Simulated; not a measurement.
## Al₃GaN₄: how the energy converges with the cutoff

Al₃GaN₄, P-43m, a = 4.401 Å. The structure is a Materials Project entry; whether it is the stable form wasn't checked. The program: PBE, PAW, cutoff varied, Γ-centred 6×6×6 mesh on 8 atoms, Gaussian smearing 0.02 eV; no spin polarisation. Single points at one geometry, the cutoff alone changed; ΔE is the energy at zero smearing over the run at 850 eV (runs within 0.3 meV/atom of it are left out). The runs up to 380 eV lie under the cutoff recommended for these PAW datasets.

| cutoff (eV) | ΔE (meV/atom) |
| --- | --- |
| 150 | 9747.18 |
| 200 | 2875.12 |
| 250 | 707.43 |
| 300 | 150.79 |
| 350 | 34.91 |
| 380 | 13.63 |
| 420 | ? |
| 460 | 0.76 |
| 520 | 0.40 |

Task: Assume ΔE falls exponentially with the cutoff, fit y = ln ΔE against x, the cutoff in eV, to the other rows, and predict the missing value.

Result: y = 9.185, 7.964, 6.562, 5.016, 3.553, 2.612, -0.274, -0.916. Means x = 326.2, y = 4.2127; Σ(Δx)² = 112388, ΣΔxΔy = -3246; the slope is their ratio. y = 13.63 − 0.02888 x, a factor of ten per 80 eV. At 420 eV this gives ΔE = 4.48 meV/atom. The run gave 3.06, a ratio of 1.46. Between neighbouring rows the decay runs from a factor of ten per 62 eV to one per 215 eV, so one exponential is only a rough guide. The fast fall gives way to a slow tail.

Cost: 12 runs of about 1.9 core-minutes in all, on Intel Xeon Processor @ 2.50GHz (Skylake/Cascade Lake) (shared hosts).